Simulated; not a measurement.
## Bi on a Ga site in Ga2O3

Level of theory: PBE, no spin polarisation, scalar-relativistic; plane waves to 420 eV (PAW set soft_2), k-mesh 2×2×2 shifted by half a step.

The relaxed host crystal (Kohn–Sham gap 2.01 eV):

```yaml
crystal:
  lattice:
    - [6.22706, -1.54163, 0.00623]
    - [6.22706, 1.54163, 0.00623]
    - [-1.39797, 0.00000, 5.70892]
  atoms:
    - { symbol: Ga, position: [0.34150, 0.34150, 0.68582] }
    - { symbol: Ga, position: [0.65850, 0.65850, 0.31418] }
    - { symbol: Ga, position: [0.91007, 0.91007, 0.20527] }
    - { symbol: Ga, position: [0.08993, 0.08993, 0.79473] }
    - { symbol: O, position: [0.50397, 0.50397, 0.74331] }
    - { symbol: O, position: [0.49603, 0.49603, 0.25669] }
    - { symbol: O, position: [0.82630, 0.82630, 0.43566] }
    - { symbol: O, position: [0.17370, 0.17370, 0.56434] }
    - { symbol: O, position: [0.16351, 0.16351, 0.10920] }
    - { symbol: O, position: [0.83649, 0.83649, 0.89080] }
```

Supercell of 40 atoms, rows of the matrix [[0,-1,-1],[-2,1,0],[-2,2,-1]] times the cell vectors; Bi on a Ga site at (0.341, 0.341, 0.686) in fractions of the cell above. Atoms are relaxed at the host's cell.

Distances from the Bi atom (Å), by shell of the perfect crystal:

```csv
shell,perfect crystal,"relaxed, charge 0"
3 O,1.97,2.26 (2.24 to 2.27)
1 O,2.04,2.35
2 O,2.11,2.38
2 Ga,3.08,3.17 (3.16 to 3.17)
```

| charge | gap of the cell on the mesh (eV) | carriers |
| --- | --- | --- |
| 0 | 2.30 | none in the bands |

On this mesh the host's own supercell has a gap of 2.96 eV.

Formation energy of the neutral defect: 3.05 eV, taking atoms from and to the elements' standard states (no corrections for gases), so it belongs to those chemical potentials alone.

Relaxed cell at charge 0:

```
Ga2O3 Bi_Ga charge 0
1.0
    -4.8291   -1.5416   -5.7152
    -6.2271    4.6249   -0.0062
     1.3980    6.1665   -5.7089
Bi Ga O
1 15 24
Direct
  0.6333 0.6706 0.6545
  0.9103 0.4114 0.4067
  0.1536 0.1621 0.1654
  0.3943 0.9190 0.9226
  0.6020 0.0859 0.0867
  0.8480 0.8356 0.8414
  0.1063 0.5849 0.5860
  0.3508 0.3305 0.3363
  0.4642 0.7123 0.3200
  0.7174 0.4641 0.0831
  0.9690 0.2137 0.8315
  0.2020 0.9744 0.5817
  0.7918 0.0419 0.4160
  0.0353 0.7836 0.1714
  0.2674 0.5251 0.9324
  0.5287 0.2657 0.6725
  0.4762 0.4619 0.7735
  0.7459 0.2476 0.5063
  0.0083 0.9874 0.2577
  0.2472 0.7396 0.0033
  0.7498 0.2636 0.9907
  0.9927 0.0103 0.7474
  0.2715 0.7518 0.5041
  0.4964 0.5045 0.2395
  0.4087 0.9370 0.1526
  0.6566 0.6940 0.9208
  0.9355 0.4199 0.6428
  0.1600 0.1838 0.3995
  0.8613 0.8250 0.5924
  0.0928 0.5658 0.3465
  0.3384 0.3089 0.1069
  0.5900 0.0581 0.8532
  0.0616 0.5972 0.8223
  0.3238 0.3541 0.5603
  0.5775 0.0955 0.3201
  0.8257 0.8583 0.0673
  0.1764 0.1551 0.9357
  0.3975 0.9531 0.6858
  0.6975 0.6513 0.3855
  0.9342 0.3955 0.1778
```

Caveats: semilocal functionals make gaps too small, which shifts levels too; small supercell, so energies and levels can be off by tenths of an eV; only one start was made, so other minima are possible.

Bismuth replaces gallium as an isovalent cation: the neutral cell has no carriers in the bands, as expected for Bi(III) with its 6s pair retained. The larger ion pushes all six oxygen neighbours outwards, the nearest from 1.97 to about 2.26 Å, while the listed gallium neighbours move much less, so the misfit is taken up mainly in the first shell. The oxygen distances keep their original order and spread little, which gives no sign of a strongly stereochemically active lone pair.

The gap falls from 2.96 to 2.30 eV on the same mesh. The likely cause is an occupied antibonding Bi 6s–O 2p state above the oxygen-derived valence band, though the gap alone cannot exclude a contribution from empty Bi 6p states. The positive formation energy fits both the size misfit and the weaker bonding of bismuth to oxygen compared with gallium. Whether bismuth prefers this octahedral site to the tetrahedral one remains open, since only one was computed.

Time and hardware: 4 of the runs behind this (inputs of 10 to 40 atoms) took 5.6 to 73 s of wall time each, on 8 threads of Arm Neoverse V2. For example: PBE single point (40 atoms), 5.6 s; PBE cell relaxation (10 atoms), 30 s; PBE relaxation (40 atoms), 73 s. Launch command: `dft run input.yaml --threads 8 --pin off --max-ram 16384MiB --backend cpu --events-out ev --progress --plain --runs-dir out`. Each time covers all that its run computed. The machines were shared, and the program was a development build.
